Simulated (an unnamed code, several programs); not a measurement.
A 2-atom cell of LaAs started from a crystallographic database, relaxed with r2SCAN in the unnamed code (plane waves, PAW): it is cubic, Fm-3m (No. 225); conventional cell a = 6.204 Å, 29.85 Å³ an atom. La is surrounded by 6 As at 3.10 Å; As is surrounded by 6 La at 3.10 Å. The cell was then scaled with its shape and fractional coordinates held. The values are computed, spin-unpolarised, and not measurements.

```tsv
V (Å³/atom)	E (meV/atom)
28.059	25.36
29.850	0.00
30.745	5.52
31.640	21.09
```

(1) Pass a cubic E = c₀ + c₁u + c₂u² + c₃u³, with u = V − 30.074 Å³, through these points.

(2) Where is the minimum, and what bulk modulus follows?

(3) Predict the energy and the pressure at the withheld volume, 28.954 Å³.

Results:

(1) c₀ = 0.35, c₁ = +3.165, c₂ = 7.001, c₃ = -0.3615 (meV and Å³).

(2) dE/du = 0 at u = -0.222, so V₀ = 29.85 Å³. B = V₀ d²E/dV² = 29.85 × (2c₂ + 6c₃u) = 29.85 × 14.484 = 432 meV/Å³, and 1 meV/Å³ is 0.16022 GPa: 69 GPa. A third-order Birch-Murnaghan fit to all five points gives 29.85 Å³ and 69 GPa.

(3) With u = -1.120: E ≈ 6.10 meV and P = −dE/dV ≈ +2.22 GPa. The run gives 6.04 meV and, from its stress, +2.21 GPa.

Run times: 5 of the runs behind this (r2SCAN single point; inputs of 2 atoms) took 1.3 to 1.6 s of wall time each (median 1.3 s), on 2 threads of Intel Xeon Platinum 8488C (Sapphire Rapids). The hosts were shared with other jobs. The unnamed code was a development build.
